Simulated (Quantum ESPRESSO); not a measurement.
# TiAu: single point with PBE

The system is TiAu.

```
CELL_PARAMETERS angstrom
3.25400 0.00000 0.00000
0.00000 3.25400 0.00000
0.00000 0.00000 3.25400
ATOMIC_POSITIONS crystal
Au 0.00425 0.98622 0.00739
Ti 0.50773 0.50290 0.50176
```

The cell isn't the ideal one: atoms moved at random, drawn with an rms of 0.05 Å.

```json
{"Program": "Quantum ESPRESSO 7.5", "Task": "single point", "Functional": "PBE", "Potentials or basis": "SSSP 1.3 efficiency PBE", "Cutoff": "816 eV", "Density cutoff": "5987 eV", "k mesh": "8 × 8 × 8", "Occupations": "fermi-dirac, width 0.05 eV", "Spin": "no spin polarisation"}
```

The pressure is 1.0 GPa. The largest force is 0.159 eV/Å and the band gap on the k mesh is none (metal or under the smearing width).

Forces on the atoms (eV/Å):
```
Au   0.031  0.147 -0.051
Ti  -0.031 -0.147  0.051
```

Stress tensor (GPa, compression positive):
```
 0.98  0.03 -0.01
 0.03  0.94 -0.05
-0.01 -0.05  0.97
```

Levels at points of the mesh, in eV from the Fermi level:
```tsv
k point	band 14	band 15	band 16	band 17	band 18	band 19
(0.00, 0.00, 0.00)	-4.38	0.23	0.25	1.91	1.91	1.92
(0.00, 0.00, -0.50)	-3.89	-2.44	-0.79	0.23	0.24	1.41
(0.00, -0.50, -0.50)	-2.09	-0.35	-0.34	0.69	1.90	1.90
(-0.50, -0.50, -0.50)	-1.92	-1.91	-1.91	2.16	2.17	2.31
(-0.50, 0.00, 0.00)	-3.89	-2.44	-0.79	0.24	0.24	1.41
(0.00, -0.50, 0.00)	-3.89	-2.44	-0.80	0.23	0.23	1.40
(-0.50, 0.00, 0.50)	-2.10	-0.34	-0.34	0.67	1.89	1.89
(-0.50, 0.50, 0.00)	-2.09	-0.35	-0.34	0.68	1.90	1.90
```

Run time: 2.5 min on 1 thread of Arm Neoverse V2, on a shared host, peak memory 0.34 GiB.

Spin-orbit coupling is left out, which matters for the levels of Au.
